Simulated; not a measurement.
Input, command and steps of a relaxation.

```yaml
crystal:
  lattice:
    - [1.5925883332, 6.4363691201, 7.4383206521]
    - [-6.3703533327, -1.8389626057, 7.4383206521]
    - [4.7777649996, -4.5974065144, 7.4383206521]
  atoms:
    - { symbol: Mo, position: [0.0760207237, 0.692348145, 0.2295102449] }
    - { symbol: Mo, position: [0.999496446, 0.9996541232, 0.9995419025] }
    - { symbol: Mo, position: [0.1531183613, 0.384463443, 0.4608430482] }
    - { symbol: Mo, position: [0.3076315602, 0.7685384694, 0.9227876839] }
    - { symbol: Mo, position: [0.3842826418, 0.4609978766, 0.1531657518] }
    - { symbol: Mo, position: [0.5380668164, 0.8459262468, 0.6156380005] }
    - { symbol: Mo, position: [0.7683418123, 0.922976541, 0.3076760906] }
    - { symbol: Mo, position: [0.2294598383, 0.0762099948, 0.6922304021] }
    - { symbol: Mo, position: [0.4608204826, 0.1533079592, 0.3843365719] }
    - { symbol: Mo, position: [0.6156095636, 0.5381999665, 0.8457728579] }
    - { symbol: Mo, position: [0.6921281132, 0.2296311017, 0.0761108949] }
    - { symbol: Mo, position: [0.8457433109, 0.6157335104, 0.5381138715] }
    - { symbol: Mo, position: [0.9227382795, 0.3078360623, 0.7683005508] }
    - { symbol: S, position: [0.4786879133, 0.0961107215, 0.6340175384] }
    - { symbol: S, position: [0.4028002339, 0.4030015457, 0.4028586161] }
    - { symbol: S, position: [0.5597684432, 0.7880176076, 0.8646670211] }
    - { symbol: S, position: [0.7105207591, 0.1728290219, 0.3256016513] }
    - { symbol: S, position: [0.7879019154, 0.8647615273, 0.5598208206] }
    - { symbol: S, position: [0.9416986707, 0.248896531, 0.0183915133] }
    - { symbol: S, position: [0.1725844559, 0.3257476998, 0.7105551587] }
    - { symbol: S, position: [0.633968146, 0.4788551148, 0.0959558705] }
    - { symbol: S, position: [0.8646311365, 0.5598200754, 0.7878987033] }
    - { symbol: S, position: [0.0184103305, 0.9419157977, 0.2487468236] }
    - { symbol: S, position: [0.0959112457, 0.6341336711, 0.4787332006] }
    - { symbol: S, position: [0.2486955307, 0.0185938198, 0.9417880258] }
    - { symbol: S, position: [0.3255454925, 0.7107029739, 0.1726536988] }
    - { symbol: S, position: [0.3397089154, 0.9549901972, 0.4938274919] }
    - { symbol: S, position: [0.2626293196, 0.2627942109, 0.2626581458] }
    - { symbol: S, position: [0.4176644315, 0.6470047601, 0.7240754455] }
    - { symbol: S, position: [0.5701953214, 0.0317064218, 0.1861570488] }
    - { symbol: S, position: [0.64681477, 0.72424861, 0.4177017658] }
    - { symbol: S, position: [0.8010867553, 0.1085078318, 0.8767987259] }
    - { symbol: S, position: [0.0315724463, 0.1862375258, 0.5702141477] }
    - { symbol: S, position: [0.493742841, 0.3398755355, 0.9548699141] }
    - { symbol: S, position: [0.7240013575, 0.4178414823, 0.6468012749] }
    - { symbol: S, position: [0.8767029655, 0.8013161359, 0.1083778034] }
    - { symbol: S, position: [0.9548065834, 0.4939512175, 0.3397232393] }
    - { symbol: S, position: [0.1083077344, 0.8769336047, 0.8011450348] }
    - { symbol: S, position: [0.1860856701, 0.5704074986, 0.0315814586] }
    - { symbol: Li, position: [0.8394385871, 0.8419307272, 0.840095758] }
  host:
    lattice:
      - [1.5925883332, 0.9194813029, 7.4383206521]
      - [-1.5925883332, 0.9194813029, 7.4383206521]
      - [0.0, -1.8389626057, 7.4383206521]
    atoms:
      - { symbol: Mo, position: [0.9997777381, 0.9997777381, 0.9997777381] }
      - { symbol: S, position: [0.4031332036, 0.4031332036, 0.4031332036] }
      - { symbol: S, position: [0.2630900582, 0.2630900582, 0.2630900582] }
total_charge: 1
basis:
  ecutwfc: 420
  xc_grid: 2
kpoints:
  mp_grid: { grid: [2, 2, 2], shift: [0.5, 0.5, 0.5] }
hamiltonian:
  xc: pbe
scf:
  occupations: { method: gaussian, width: 0.01 }
output:
  forces: true
  stress: false
  eigenvalues: true
  charged_corrections:
    defect_position: [0.82932692, 0.83894231, 0.83173077]
    epsilon: [[12.8691, 0.0, 0.0], [0.0, 12.8691, 0.0], [0.0, 0.0, 3.2679]]
  write_density: true
  write_potential: true
  elf: true
  volumetric_format: npy
relax:
  adjacent_minimum: "off"
  f_tol: 0.025
  max_steps: 45
```

```bash
dft run input.yaml --threads 4 --pin off --max-ram 10240MiB --backend cpu --events-out ev --progress --plain --runs-dir out
```

Theory: DFT PBE, scalar-relativistic, plane waves, PAW.

The cell holds a point defect: Li interstitial, charge +1.

Of 5 frames 5 are shown, positions in Å and forces in eV/Å; the SCF threshold varies from step to step. The mark taken_back stands on steps that the optimiser undid.

```xyz
40
Lattice="1.5926 6.4364 7.4383 -6.3704 -1.8390 7.4383 4.7778 -4.5974 7.4383" Properties=species:S:1:pos:R:3:forces:R:3 pbc="T T T" step=1 free_energy_over_end_meV_per_atom=0.47
Mo   -3.1929   -1.8391    7.4225    0.0715    0.0636   -0.0155
Mo   -0.0008   -0.0005   22.3052   -0.0026   -0.0001    0.0319
Mo   -0.0035   -1.8402    7.4266    0.0474    0.0218   -0.0215
Mo    0.0029   -3.6757   14.8689    0.0307    0.0152    0.0928
Mo   -1.5929    0.9215    7.4268   -0.0058   -0.0512   -0.0215
Mo   -1.5906   -0.9228   14.8739   -0.0568   -0.0156    0.0054
Mo   -3.1860    1.8335   14.8692    0.0043   -0.0335    0.0930
Mo    3.1873   -1.8457    7.4227   -0.0948    0.0325   -0.0155
Mo    1.5935    0.9171    7.4269   -0.0414    0.0294   -0.0215
Mo    1.5928   -0.9158   14.8735    0.0402   -0.0436    0.0030
Mo    0.0031    3.6826    7.4225    0.0157   -0.0933   -0.0154
Mo   -0.0045    1.8373   14.8736    0.0104    0.0574    0.0032
Mo    3.1793    1.8408   14.8683   -0.0193    0.0154    0.0900
S     3.1793   -0.0106    8.9916    0.0175    0.0165   -0.0457
S    -0.0010   -0.0006    8.9904   -0.0002    0.0002   -0.0172
S     0.0027   -1.8215   16.4569    0.0004   -0.1466   -0.2252
S     1.5862    2.7584    8.9926    0.0296   -0.0073   -0.0693
S    -1.5793    0.9072   16.4572   -0.1288    0.0729   -0.2268
S     0.0021    5.5189    8.9928   -0.0212    0.0031   -0.1222
S     1.5946   -2.7549    8.9921   -0.0205   -0.0209   -0.0687
S    -1.5824    2.7587    8.9913   -0.0231    0.0060   -0.0448
S     1.5751    0.9133   16.4562    0.1234    0.0721   -0.2191
S    -4.7826   -2.7572    8.9935    0.0082   -0.0199   -0.1225
S    -1.5996   -2.7498    8.9913    0.0062   -0.0228   -0.0448
S     4.7773   -2.7633    8.9935    0.0135    0.0175   -0.1228
S    -3.1841   -0.0054    8.9922   -0.0086    0.0284   -0.0682
S    -3.1832   -1.8400   13.3036    0.0170    0.0105    0.0428
S    -0.0009   -0.0004    5.8620   -0.0001    0.0000    0.0384
S     0.0030   -1.8304   13.3053    0.0082   -0.0444    0.1340
S     1.5955    2.7558    5.8618    0.0113   -0.0186    0.0653
S    -1.5879    0.9109   13.3054   -0.0423    0.0161    0.1343
S     4.7737    0.9255   13.2878   -0.0591   -0.0221    0.1363
S     1.5882   -2.7608    5.8616   -0.0221   -0.0014    0.0651
S     3.1833   -1.8370   13.3033   -0.0175    0.0102    0.0424
S     1.5815    0.9179   13.3045    0.0357    0.0290    0.1344
S    -3.1906    3.6709   13.2878    0.0491   -0.0378    0.1352
S    -0.0029    3.6753   13.3033    0.0013   -0.0203    0.0428
S    -1.5862   -4.5987   13.2877    0.0103    0.0612    0.1351
S    -3.1865    0.0036    5.8620    0.0101    0.0193    0.0641
Li   -0.0127   -0.0076   18.7555    0.0023    0.0014    0.0180
40
Lattice="1.5926 6.4364 7.4383 -6.3704 -1.8390 7.4383 4.7778 -4.5974 7.4383" Properties=species:S:1:pos:R:3:forces:R:3 pbc="T T T" step=2 free_energy_over_end_meV_per_atom=0.50 taken_back
Mo   -3.1700   -1.8272    7.4228   -0.1029   -0.0934   -0.0115
Mo   -0.0010   -0.0005   22.3059    0.0017   -0.0022    0.0002
Mo    0.0005   -1.8300    7.4244   -0.0109   -0.0954    0.0034
Mo    0.0148   -3.6919   14.8724   -0.1006    0.1489   -0.0020
Mo   -1.5864    0.9129    7.4245   -0.0735    0.0538    0.0036
Mo   -1.6048   -0.9286   14.8716    0.0760    0.0354   -0.0020
Mo   -3.2053    1.8316   14.8726    0.1731    0.0094   -0.0019
Mo    3.1652   -1.8316    7.4228    0.1358   -0.0417   -0.0115
Mo    1.5827    0.9155    7.4246    0.0845    0.0394    0.0032
Mo    1.6044   -0.9255   14.8714   -0.0678    0.0491   -0.0024
Mo    0.0014    3.6571    7.4228   -0.0264    0.1360   -0.0117
Mo   -0.0027    1.8523   14.8714   -0.0045   -0.0837   -0.0022
Mo    3.1882    1.8584   14.8720   -0.0846   -0.1553   -0.0019
S     3.1674   -0.0023    8.9927    0.0307   -0.0149   -0.0011
S    -0.0012   -0.0005    8.9960    0.0008    0.0002   -0.0317
S     0.0016   -1.8418   16.4290    0.0057    0.0452    0.1100
S     1.5828    2.7461    8.9958   -0.0217    0.0349    0.0018
S    -1.5966    0.9178   16.4292    0.0365   -0.0269    0.1101
S     0.0011    5.5060    8.9767    0.0322    0.0434    0.0955
S     1.5855   -2.7457    8.9957    0.0421    0.0012    0.0007
S    -1.5840    2.7442    8.9926   -0.0032    0.0348   -0.0012
S     1.5927    0.9224   16.4285   -0.0425   -0.0183    0.1125
S    -4.7709   -2.7520    8.9767   -0.0533    0.0070    0.0972
S    -1.5865   -2.7437    8.9925   -0.0287   -0.0201   -0.0008
S     4.7668   -2.7555    8.9767    0.0209   -0.0504    0.0975
S    -3.1714   -0.0023    8.9960   -0.0204   -0.0366   -0.0005
S    -3.1950   -1.8341   13.2993    0.0299   -0.0116    0.0029
S    -0.0011   -0.0004    5.8537    0.0006    0.0001    0.0271
S     0.0029   -1.8440   13.3249    0.0094    0.0203   -0.1084
S     1.5925    2.7457    5.8592   -0.0259    0.0350   -0.0013
S    -1.5994    0.9174   13.3249    0.0133   -0.0167   -0.1087
S     4.7670    0.9119   13.3080    0.0517    0.0445   -0.0969
S     1.5806   -2.7535    5.8588    0.0444    0.0051    0.0002
S     3.1839   -1.8500   13.2992   -0.0060    0.0323    0.0032
S     1.5933    0.9246   13.3247   -0.0221   -0.0031   -0.1090
S    -3.1753    3.6720   13.3083   -0.0655    0.0234   -0.0997
S     0.0081    3.6824   13.2992   -0.0250   -0.0212    0.0028
S    -1.5945   -4.5858   13.3084    0.0118   -0.0689   -0.1002
S    -3.1760    0.0061    5.8588   -0.0177   -0.0402    0.0011
Li   -0.0109   -0.0064   18.7789    0.0021    0.0013    0.0337
40
Lattice="1.5926 6.4364 7.4383 -6.3704 -1.8390 7.4383 4.7778 -4.5974 7.4383" Properties=species:S:1:pos:R:3:forces:R:3 pbc="T T T" step=3 free_energy_over_end_meV_per_atom=0.03
Mo   -3.1861   -1.8358    7.4225    0.0160    0.0155   -0.0061
Mo   -0.0009   -0.0005   22.3064   -0.0004   -0.0004    0.0026
Mo   -0.0017   -1.8391    7.4256    0.0068    0.0092   -0.0051
Mo    0.0058   -3.6792   14.8715    0.0006    0.0024    0.0171
Mo   -1.5930    0.9193    7.4257    0.0047   -0.0108   -0.0051
Mo   -1.5946   -0.9245   14.8725   -0.0092   -0.0009   -0.0018
Mo   -3.1902    1.8328   14.8717    0.0024   -0.0018    0.0171
Mo    3.1809   -1.8414    7.4226   -0.0218    0.0067   -0.0062
Mo    1.5917    0.9181    7.4258   -0.0118    0.0012   -0.0053
Mo    1.5961   -0.9185   14.8722    0.0050   -0.0080   -0.0021
Mo    0.0023    3.6752    7.4225    0.0047   -0.0212   -0.0060
Mo   -0.0042    1.8416   14.8722    0.0032    0.0083   -0.0021
Mo    3.1812    1.8448   14.8710   -0.0011   -0.0011    0.0171
S     3.1781   -0.0076    8.9901   -0.0024    0.0051   -0.0011
S    -0.0010   -0.0006    8.9895   -0.0001    0.0001    0.0008
S     0.0024   -1.8313   16.4432    0.0015   -0.0299   -0.0361
S     1.5865    2.7562    8.9915   -0.0024   -0.0077   -0.0036
S    -1.5878    0.9122   16.4434   -0.0271    0.0133   -0.0365
S     0.0015    5.5159    8.9865   -0.0010   -0.0012   -0.0121
S     1.5925   -2.7540    8.9911   -0.0052    0.0062   -0.0035
S    -1.5845    2.7561    8.9899   -0.0035   -0.0049   -0.0009
S     1.5834    0.9179   16.4427    0.0238    0.0157   -0.0342
S    -4.7797   -2.7563    8.9869    0.0017   -0.0003   -0.0124
S    -1.5965   -2.7502    8.9899    0.0057   -0.0004   -0.0009
S     4.7750   -2.7612    8.9869   -0.0004    0.0018   -0.0125
S    -3.1822   -0.0041    8.9913    0.0078    0.0015   -0.0034
S    -3.1845   -1.8381   13.3035   -0.0035    0.0025    0.0001
S    -0.0009   -0.0004    5.8623   -0.0001    0.0000    0.0016
S     0.0034   -1.8354   13.3133    0.0044   -0.0125    0.0116
S     1.5958    2.7543    5.8636   -0.0053   -0.0075    0.0054
S    -1.5923    0.9130   13.3134   -0.0127    0.0028    0.0115
S     4.7702    0.9220   13.2971   -0.0083   -0.0053    0.0223
S     1.5866   -2.7604    5.8633   -0.0040    0.0079    0.0055
S     3.1822   -1.8390   13.3033   -0.0006   -0.0040    0.0002
S     1.5857    0.9207   13.3127    0.0091    0.0098    0.0124
S    -3.1858    3.6698   13.2972    0.0086   -0.0037    0.0218
S    -0.0006    3.6754   13.3032    0.0041    0.0016    0.0003
S    -1.5875   -4.5939   13.2972   -0.0006    0.0093    0.0217
S    -3.1852    0.0046    5.8635    0.0092   -0.0006    0.0052
Li   -0.0119   -0.0071   18.7650    0.0022    0.0013    0.0230
40
Lattice="1.5926 6.4364 7.4383 -6.3704 -1.8390 7.4383 4.7778 -4.5974 7.4383" Properties=species:S:1:pos:R:3:forces:R:3 pbc="T T T" step=4 free_energy_over_end_meV_per_atom=0.01
Mo   -3.1837   -1.8349    7.4223   -0.0018    0.0009   -0.0007
Mo   -0.0010   -0.0006   22.3069   -0.0005   -0.0002    0.0000
Mo   -0.0012   -1.8380    7.4248   -0.0009   -0.0028   -0.0004
Mo    0.0068   -3.6806   14.8719   -0.0014    0.0036    0.0001
Mo   -1.5923    0.9183    7.4249   -0.0019    0.0021   -0.0005
Mo   -1.5958   -0.9250   14.8711    0.0018    0.0025   -0.0003
Mo   -3.1919    1.8326   14.8721    0.0037   -0.0006   -0.0002
Mo    3.1788   -1.8397    7.4224   -0.0001   -0.0021   -0.0010
Mo    1.5903    0.9180    7.4250    0.0029    0.0005   -0.0006
Mo    1.5970   -0.9194   14.8709   -0.0031   -0.0001   -0.0005
Mo    0.0018    3.6726    7.4223    0.0017    0.0014   -0.0008
Mo   -0.0041    1.8428   14.8709    0.0009   -0.0026   -0.0005
Mo    3.1818    1.8462   14.8715   -0.0017   -0.0030    0.0005
S     3.1769   -0.0062    8.9897    0.0014    0.0022   -0.0003
S    -0.0011   -0.0006    8.9896    0.0000    0.0001   -0.0013
S     0.0024   -1.8337   16.4396    0.0004   -0.0009   -0.0029
S     1.5855    2.7546    8.9916   -0.0019   -0.0010    0.0010
S    -1.5900    0.9133   16.4398   -0.0013   -0.0003   -0.0030
S     0.0015    5.5146    8.9855    0.0000   -0.0004    0.0033
S     1.5917   -2.7523    8.9914    0.0003    0.0023    0.0010
S    -1.5852    2.7545    8.9896   -0.0026    0.0000   -0.0003
S     1.5852    0.9190   16.4393   -0.0004    0.0005   -0.0019
S    -4.7787   -2.7558    8.9859    0.0004    0.0000    0.0032
S    -1.5948   -2.7500    8.9896    0.0011   -0.0023   -0.0003
S     4.7739   -2.7605    8.9858   -0.0002    0.0004    0.0032
S    -3.1804   -0.0042    8.9915    0.0017   -0.0012    0.0010
S    -3.1861   -1.8375   13.3023   -0.0007   -0.0002   -0.0004
S    -0.0010   -0.0005    5.8608    0.0000   -0.0001    0.0001
S     0.0036   -1.8374   13.3137    0.0013   -0.0024   -0.0027
S     1.5947    2.7532    5.8632   -0.0027    0.0010    0.0001
S    -1.5942    0.9137   13.3137   -0.0025    0.0003   -0.0028
S     4.7694    0.9207   13.2996    0.0011    0.0001   -0.0020
S     1.5861   -2.7592    5.8629    0.0021    0.0014    0.0002
S     3.1823   -1.8406   13.3021    0.0004   -0.0003   -0.0004
S     1.5872    0.9219   13.3133    0.0017    0.0022   -0.0024
S    -3.1843    3.6698   13.2997   -0.0013    0.0015   -0.0027
S     0.0007    3.6762   13.3021    0.0003    0.0005   -0.0003
S    -1.5883   -4.5926   13.2997   -0.0006   -0.0019   -0.0027
S    -3.1839    0.0043    5.8631    0.0005   -0.0027    0.0002
Li   -0.0093   -0.0056   18.7813    0.0018    0.0011    0.0178
40
Lattice="1.5926 6.4364 7.4383 -6.3704 -1.8390 7.4383 4.7778 -4.5974 7.4383" Properties=species:S:1:pos:R:3:forces:R:3 pbc="T T T" step=5 free_energy_over_end_meV_per_atom=0.00
Mo   -3.1836   -1.8350    7.4218   -0.0015    0.0024    0.0004
Mo   -0.0011   -0.0006   22.3067   -0.0007   -0.0004    0.0022
Mo   -0.0013   -1.8382    7.4240   -0.0010   -0.0006   -0.0005
Mo    0.0068   -3.6807   14.8713    0.0014    0.0020   -0.0022
Mo   -1.5925    0.9182    7.4241    0.0001    0.0010   -0.0005
Mo   -1.5959   -0.9250   14.8698    0.0025    0.0008    0.0015
Mo   -3.1921    1.8325   14.8715    0.0010   -0.0022   -0.0027
Mo    3.1786   -1.8396    7.4218   -0.0015   -0.0025   -0.0001
Mo    1.5903    0.9180    7.4242    0.0010   -0.0006   -0.0006
Mo    1.5967   -0.9195   14.8697   -0.0019    0.0010    0.0011
Mo    0.0015    3.6724    7.4218    0.0027    0.0008    0.0003
Mo   -0.0042    1.8426   14.8697   -0.0010   -0.0021    0.0012
Mo    3.1818    1.8463   14.8710   -0.0013    0.0002   -0.0018
S     3.1771   -0.0058    8.9888    0.0012    0.0011    0.0004
S    -0.0012   -0.0007    8.9886    0.0001    0.0000   -0.0002
S     0.0022   -1.8339   16.4383   -0.0002    0.0014    0.0002
S     1.5852    2.7543    8.9910    0.0001    0.0000    0.0011
S    -1.5903    0.9132   16.4383    0.0009   -0.0010    0.0002
S     0.0013    5.5144    8.9852   -0.0005    0.0000    0.0033
S     1.5915   -2.7521    8.9908    0.0003    0.0003    0.0011
S    -1.5859    2.7544    8.9887   -0.0015    0.0004    0.0004
S     1.5851    0.9190   16.4380   -0.0022   -0.0011    0.0012
S    -4.7786   -2.7559    8.9854    0.0004   -0.0008    0.0032
S    -1.5946   -2.7506    8.9887    0.0001   -0.0015    0.0004
S     4.7737   -2.7604    8.9854    0.0004    0.0007    0.0032
S    -3.1802   -0.0044    8.9909   -0.0001   -0.0001    0.0011
S    -3.1863   -1.8375   13.3013   -0.0011   -0.0005   -0.0004
S    -0.0011   -0.0006    5.8600    0.0000   -0.0001   -0.0004
S     0.0036   -1.8379   13.3125    0.0005    0.0002   -0.0031
S     1.5943    2.7533    5.8625   -0.0014    0.0002   -0.0003
S    -1.5948    0.9138   13.3126    0.0001   -0.0003   -0.0032
S     4.7692    0.9205   13.2995   -0.0048   -0.0032   -0.0015
S     1.5863   -2.7591    5.8623    0.0006    0.0007   -0.0002
S     3.1822   -1.8407   13.3012    0.0010   -0.0004   -0.0004
S     1.5875    0.9222   13.3123    0.0000    0.0002   -0.0029
S    -3.1842    3.6698   13.2995    0.0051   -0.0022   -0.0013
S     0.0007    3.6762   13.3012    0.0002    0.0010   -0.0003
S    -1.5884   -4.5925   13.2995   -0.0005    0.0056   -0.0013
S    -3.1839    0.0039    5.8624    0.0006   -0.0011   -0.0002
Li   -0.0050   -0.0030   18.8114    0.0010    0.0006    0.0017
```

Time: 77 s on 4 threads of Intel(R) Xeon(R) 6975P-C (Granite Rapids), with other jobs on the host, peak memory 3.3 GiB.